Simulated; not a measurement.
**Calculated ¹²¹Sb nuclear quadrupole resonance for Na3SbO3**

Cell: a computed structure from the Materials Project (it need not be an observed phase), taken as it stands.

Space group I-43m (No. 217); a = 9.4418 Å.

```
site  Wyckoff  site symmetry       x       y       z
  Na      24g            ..m  0.8784  0.6012  0.1216
  Sb       8c            .3m  0.3551  0.3551  0.3551
   O      24g            ..m  0.6482  0.1301  0.1301
```

One atom of each set is listed; the run and its k-mesh use a cell of 28 atoms with edges of 8.18, 8.18, 8.18 Å.

All values are calculated (DFT, r2SCAN, plane waves and PAW, scalar-relativistic, 500 eV cutoff, Γ-centred 3×3×3 k-points, Fermi–Dirac smearing 0.02 eV), not measured.

¹²¹Sb: I = 5/2, Q = -543.0 mb (year-2017 value). Static lattice, zero field.

Q: The simulated lines lie at 55.6, 111.3 MHz. What are |C_Q|, η and |V_zz| at Sb?

A: For I = 5/2 and η = 0 the lines are 3|C_Q|/20 and twice that; η pulls their ratio below 2. Here |C_Q| = 371 MHz, η = 0.00 and |V_zz| = 28.2 × 10²¹ V/m². The calculation gives V_zz negative; the lines don't show the sign. The site has 3 O at 1.96 Å.

An axis of threefold or higher order runs through Sb, so V_zz lies along it and η is zero.

Without spin–orbit coupling (the program notes it for Sb) the gradients can shift by some per cent, and by up to a factor of two, as the program warns. With these PAW files V_zz is typically within 2 to 3 % of all-electron values, but misses above 10 % occur on Sb.

Timing: the run behind this (28 atoms in its input) needed 33 s of wall time on one thread of Intel Xeon 6975P-C (Granite Rapids). Command: `dft run input.yaml --threads 1 --pin off --max-ram 2560MiB --backend cpu --events-out ev --progress --plain --runs-dir out`. The host was shared, so the time is rough. The program was a development build.
